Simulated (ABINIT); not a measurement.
# CuO (P1) in ABINIT: reference runs

Aim: a first look at CuO with PBE, on the cell as given.

Everything below comes from runs of ABINIT 10.8.3 (patched build). Logs are shortened: lines on timing, memory, paths and dates and some standing lists are left out, and cuts for length are marked. The log counts tension as positive stress, the text compression.

## 1. The crystal as given

The typed cell holds 6 atoms: a = 4.161 Å, b = 4.161 Å, c = 3.888 Å, α = 90.00°, β = 90.00°, γ = 90.00°.

The cell comes from a database or a generator and needn't be the stable form of this composition.

## 2. Single point, PBE

File run.abi:

```
# Pseudopotentials
pp_dirpath "./"
pseudos "Cu.GGA_PBE-JTH.xml, O.GGA_PBE-JTH.xml"

# Structure
structure "poscar:POSCAR"
natom 6
chkprim 0
chksymtnons 0
tolsym 1.0e-6

# Plane-wave basis
ecut 26.0
pawecutdg 48.0
pawxcdev 0
pawovlp 30

# k points
kptopt 1
ngkpt 7 7 7
nshiftk 1
shiftk 0.0 0.0 0.0

# Exchange and correlation
ixc 11

# Bands and occupations
nband 45
occopt 3
tsmear 0.00183747

# SCF cycle
nstep 100
tolvrs 1.0e-9

# Output
iomode 3
prtwf 0
prtden 0
prteig 0
prtebands 0
enunit 1
```

File POSCAR:

```
CuO
1.0
    4.1609370000      0.0000000000      0.0000000000
    0.0000000000      4.1609370000      0.0000000000
    0.0000000000      0.0000000000      3.8876430000
Cu O
3 3
Direct
    0.9775528800      0.9881666000      0.9603305800  Cu
    0.0396695900      0.5261100300      0.5181672900  Cu
    0.4811597400      0.9934184900      0.5059234600  Cu
    0.0110367000      0.5028174100      0.9754800000  O
    0.4613573800      0.9887535000      0.9867417100  O
    0.0292236900      0.0007339600      0.5533569500  O
```

Potentials or basis: JTH PAW PBE v2.0.

Run with:

```
$ mpirun --bind-to none -np 4 abinit run.abi > log 2>&1
```

run.abo:

```text
.Version 10.8.3 of ABINIT
 Symmetries : space group P1 (#  1); Bravais aP (primitive triclinic)
================================================================================
 Values of the parameters that define the memory need of the present run
     intxc =       0    ionmov =       0      iscf =      17    lmnmax =      18
     lnmax =       6     mgfft =      40  mpssoang =       3    mqgrid =    3001
     natom =       6  nloc_mem =       2    nspden =       1   nspinor =       1
    nsppol =       1      nsym =       1    n1xccc =       1    ntypat =       2
    occopt =       3   xclevel =       2
       mpw =        2893          nfft =       57600          nkpt =         172
Pmy_natom=         2
 PAW method is used; the additional fine FFT grid is defined by:
   mgfftf=        50    nfftf =    120000
================================================================================
================================================================================

--------------------------------------------------------------------------------
------------- Echo of variables that govern the present computation ------------
--------------------------------------------------------------------------------
 -outvars: echo values of preprocessed input variables --------
            acell      1.0000000000E+00  1.0000000000E+00  1.0000000000E+00 Bohr
              amu      6.35460000E+01  1.59994000E+01
          chkprim           0
      chksymtnons           0
             ecut      2.60000000E+01 Hartree
           enunit           1
                       outvar_i_n : Printing only first  50 k-points.
              ixc          11
                       outvar_i_n : Printing only first  50 k-points.
         kptrlatt        7    0    0      0    7    0      0    0    7
          kptrlen      5.14260638E+01
            natom           6
            nband          45
            ngfft          40      40      36
          ngfftdg          50      50      48
             nkpt         172
            nstep         100
             nsym           1
           ntypat           2
                       prtocc : prtvol=0, do not print more k-points.
           occopt           3
        pawecutdg      4.80000000E+01 Hartree
          pawovlp      3.0000000000E+01
         pawxcdev           0
           prtden           0
        prtebands           0
           prteig           0
            prtwf           0
            rprim      7.8630313572E+00  0.0000000000E+00  0.0000000000E+00
                       0.0000000000E+00  7.8630313572E+00  0.0000000000E+00
                       0.0000000000E+00  0.0000000000E+00  7.3465805453E+00
          spgroup           1
           tolsym      1.00000000E-06
           tolvrs      1.00000000E-09
           tsmear      1.83747000E-03 Hartree
            typat      1  1  1  2  2  2
           useylm           1
                       outvars : Printing only first  50 k-points.
           xangst      4.0675359478E+00  4.1116989681E+00  3.7334224570E+00
                       1.6506266481E-01  2.1891106899E+00  2.0144494378E+00
                       2.0020753651E+00  4.1335517515E+00  1.9668497978E+00
                       4.5923013388E-02  2.0921915655E+00  3.7923179936E+00
                       1.9196789927E+00  4.1141410220E+00  3.8360995017E+00
                       1.2159793300E-01  3.0539613205E-03  2.1512542732E+00
            xcart      7.6865289487E+00  7.7699849619E+00  7.0551459561E+00
                       3.1192323010E-01  4.1368196632E+00  3.8067577319E+00
                       3.7833741234E+00  7.8112807376E+00  3.7168074486E+00
                       8.6781918180E-02  3.9536690618E+00  7.1664423903E+00
                       3.6276675458E+00  7.7745997750E+00  7.2491774499E+00
                       2.2978679084E-01  5.7711504949E-03  4.0652814035E+00
             xred      9.7755288000E-01  9.8816660000E-01  9.6033058000E-01
                       3.9669590000E-02  5.2611003000E-01  5.1816729000E-01
                       4.8115974000E-01  9.9341849000E-01  5.0592346000E-01
                       1.1036700000E-02  5.0281741000E-01  9.7548000000E-01
                       4.6135738000E-01  9.8875350000E-01  9.8674171000E-01
                       2.9223690000E-02  7.3396000000E-04  5.5335695000E-01
            znucl       29.00000    8.00000

================================================================================

 chkinp: Checking input parameters for consistency.

================================================================================
== DATASET  1 ==================================================================

--- !DatasetInfo
[... 141 lines left out ...]

 Mean square residual over all n,k,spin=   62.832E-10; max=  24.563E-06
 reduced coordinates (array xred) for    6 atoms
       0.977552880000      0.988166600000      0.960330580000
       0.039669590000      0.526110030000      0.518167290000
       0.481159740000      0.993418490000      0.505923460000
       0.011036700000      0.502817410000      0.975480000000
       0.461357380000      0.988753500000      0.986741710000
       0.029223690000      0.000733960000      0.553356950000
 rms dE/dt=  5.0464E-01; max dE/dt=  1.3969E+00; dE/dt below (all hartree)
    1       0.228149597123     -0.059513610820     -1.435276744642
    2       0.009954114544      0.165542629264      0.389777566089
    3      -0.236449896601     -0.022892062769      0.202228590656
    4       0.056022049541      0.071881228871     -0.359523736128
    5      -0.177558369033     -0.017880716875     -0.193056420430
    6       0.119971503055     -0.138757576311      1.396863138388

 cartesian coordinates (angstrom) at end:
    1      4.06753594784856     4.11169896810420     3.73342245702294
    2      0.16506266480583     2.18911068989811     2.01444943779747
    3      2.00207536507638     4.13355175152513     1.96684979780478
    4      0.04592301338790     2.09219156551317     3.79231799364000
    5      1.91967899266506     4.11414102202950     3.83609950168953
    6      0.12159793299753     0.00305396132052     2.15125427316885

 cartesian forces (hartree/bohr) at end:
    1     -0.02901358949949     0.00753444696097     0.19538960583260
    2     -0.00126405211781    -0.02108762382329    -0.05303267708896
    3      0.03007297300056     0.00287701315622    -0.02750393289610
    4     -0.00712285299293    -0.00917600906065     0.04896052881090
    5      0.02258330077445     0.00223968314107     0.02630137266736
    6     -0.01525577916478     0.01761248962568    -0.19011489732581
 frms,max,avg= 6.8487224E-02 1.9538961E-01  -1.886E-06  3.434E-05 -2.297E-05 h/b

 cartesian forces (eV/Angstrom) at end:
    1     -1.49193875798498     0.38743684028675    10.04733750211053
    2     -0.06500017333953    -1.08436921589183    -2.72704990156793
    3      1.54641444789716     0.14794196474968    -1.41430909420678
    4     -0.36627182747480    -0.47184935740034     2.51765161789818
    5      1.16128001704959     0.11516913768355     1.35247096093820
    6     -0.78448370614745     0.90567063057218    -9.77610108517220
 frms,max,avg= 3.5217546E+00 1.0047338E+01  -9.700E-05  1.766E-03 -1.181E-03 e/A
 length scales=  1.000000000000  1.000000000000  1.000000000000 bohr
              =  0.529177210544  0.529177210544  0.529177210544 angstroms
 Fermi (or HOMO) energy (eV) =   4.24574   Average Vxc (eV)= -10.71707
 Eigenvalues (   eV  ) for nkpt= 172  k points:
 kpt#   1, nband= 45, wtk=  0.00292, kpt=  0.0000  0.0000  0.0000 (reduced coord)
-108.83743 -108.07397 -108.06405  -66.50461  -66.08226  -66.06635  -65.60342  -65.56082
 -65.53199  -65.51553  -65.26208  -65.25499  -16.34250  -13.75274  -13.24955   -2.52797
  -2.43459   -2.42739    0.16642    0.35224    0.48719    0.72821    1.02306    1.22653
   1.29911    1.52313    1.64654    1.81067    1.94829    2.02769    2.17448    2.29495
   2.47426    2.56477    2.76858    2.84656    2.96939    3.13875    3.25001    5.38632
  10.11867   11.51480   12.80868   12.99067   15.07690
 prteigrs : prtvol=0 or 1, do not print more k-points.

--- !EnergyTerms
iteration_state     : {dtset: 1, }
comment             : Components of total free energy in Hartree
kinetic             :  5.54592577573894E+01
hartree             :  1.87043739682500E+02
xc                  : -1.69589201108486E+01
Ewald energy        : -3.36101027044509E+02
psp_core            :  2.07075943288721E+01
local_psp           : -4.59216285215557E+02
PAW spherical_terms : -9.30320994387348E+01
internal            : -6.42097740040888E+02
'-kT*entropy'       : -1.14720198536969E-03
total_energy        : -6.42098887242873E+02
total_energy_eV     : -1.74724008288804E+04
...

--- !EnergyTermsDC
iteration_state     : {dtset: 1, }
comment             : '"Double-counting" decomposition of free energy'
band_energy         : -6.87219174140378E+01
Ewald energy        : -3.36101027044509E+02
psp_core            :  2.07075943288721E+01
xc_dc               : -1.82040428498757E+02
PAW spherical_terms : -7.59419650635824E+01
internal            : -6.42097743692014E+02
'-kT*entropy'       : -1.14720198536969E-03
total_energy_dc     : -6.42098890894000E+02
total_energy_dc_eV  : -1.74724009282326E+04
...

--- !EnergyTermsWithPAWCore
iteration_state     : {dtset: 1, }
comment             : 'Components of total free energy, including PAW core contributions'
Total energy        : -5.19050477820592E+03
Total energy DC     : -5.19050478185704E+03
Total energy (eV)   : -1.41240830331371E+05
Total energy DC (eV): -1.41240830430723E+05
...

 Cartesian components of stress tensor (hartree/bohr^3)
  sigma(1 1)= -3.26295117E-04  sigma(3 2)=  3.88174871E-05
  sigma(2 2)= -2.42134103E-04  sigma(3 1)=  1.64024906E-04
  sigma(3 3)= -1.11185773E-03  sigma(2 1)= -1.00140097E-05

-Cartesian components of stress tensor (GPa)         [Pressure=  1.6479E+01 GPa]
- sigma(1 1)= -9.59993379E+00  sigma(3 2)=  1.14204990E+00
- sigma(2 2)= -7.12383125E+00  sigma(3 1)=  4.82577935E+00
- sigma(3 3)= -3.27119837E+01  sigma(2 1)= -2.94622339E-01

== END DATASET(S) ==============================================================
================================================================================

 -outvars: echo values of variables after computation  --------
            acell      1.0000000000E+00  1.0000000000E+00  1.0000000000E+00 Bohr
           etotal     -6.4209889089E+02
            fcart     -2.9013589499E-02  7.5344469610E-03  1.9538960583E-01
                      -1.2640521178E-03 -2.1087623823E-02 -5.3032677089E-02
                       3.0072973001E-02  2.8770131562E-03 -2.7503932896E-02
                      -7.1228529929E-03 -9.1760090607E-03  4.8960528811E-02
                       2.2583300774E-02  2.2396831411E-03  2.6301372667E-02
                      -1.5255779165E-02  1.7612489626E-02 -1.9011489733E-01
            rprim      7.8630313572E+00  0.0000000000E+00  0.0000000000E+00
                       0.0000000000E+00  7.8630313572E+00  0.0000000000E+00
                       0.0000000000E+00  0.0000000000E+00  7.3465805453E+00
           strten     -3.2629511745E-04 -2.4213410262E-04 -1.1118577271E-03
                       3.8817487095E-05  1.6402490615E-04 -1.0014009747E-05
           xangst      4.0675359478E+00  4.1116989681E+00  3.7334224570E+00
                       1.6506266481E-01  2.1891106899E+00  2.0144494378E+00
                       2.0020753651E+00  4.1335517515E+00  1.9668497978E+00
                       4.5923013388E-02  2.0921915655E+00  3.7923179936E+00
                       1.9196789927E+00  4.1141410220E+00  3.8360995017E+00
                       1.2159793300E-01  3.0539613205E-03  2.1512542732E+00
             xred      9.7755288000E-01  9.8816660000E-01  9.6033058000E-01
                       3.9669590000E-02  5.2611003000E-01  5.1816729000E-01
                       4.8115974000E-01  9.9341849000E-01  5.0592346000E-01
                       1.1036700000E-02  5.0281741000E-01  9.7548000000E-01
                       4.6135738000E-01  9.8875350000E-01  9.8674171000E-01
                       2.9223690000E-02  7.3396000000E-04  5.5335695000E-01
 Calculation completed.
```

It took 7.3 min on 4 MPI ranks of Arm Neoverse V2, shared host; peak memory 0.92 GiB.

What came out:

| Quantity | Value |
| --- | --- |
| Free energy | -17472.4009 eV |
| Pressure | 16.5 GPa |
| Largest force | 10.165 eV/Å |
| Band gap on the k mesh | none (metal or under the smearing width) |

Forces on the atoms (eV/Å):
```
Cu  -1.492  0.387 10.047
Cu  -0.065 -1.084 -2.727
Cu   1.546  0.148 -1.414
O   -0.366 -0.472  2.518
O    1.161  0.115  1.352
O   -0.784  0.906 -9.776
```

Stress tensor (GPa, compression positive):
```
 9.60  0.29 -4.83
 0.29  7.12 -1.14
-4.83 -1.14 32.71
```

Caveat: so large a pressure means that the cell lies far from this level's equilibrium, or that cutoff or potentials fall short; an odd number of electrons without spin polarisation forces a metal; a magnetic or distorted state may lie lower; the run has no spin polarisation; semilocal functionals often make such compounds metallic where correlation or magnetic order opens a gap, which also shifts bond lengths; the atomic spheres overlap. With open d or f shells a metallic result of PBE can be an artefact of self-interaction; +U or a hybrid may open a gap.

(Part 1 of 2 ends here.)
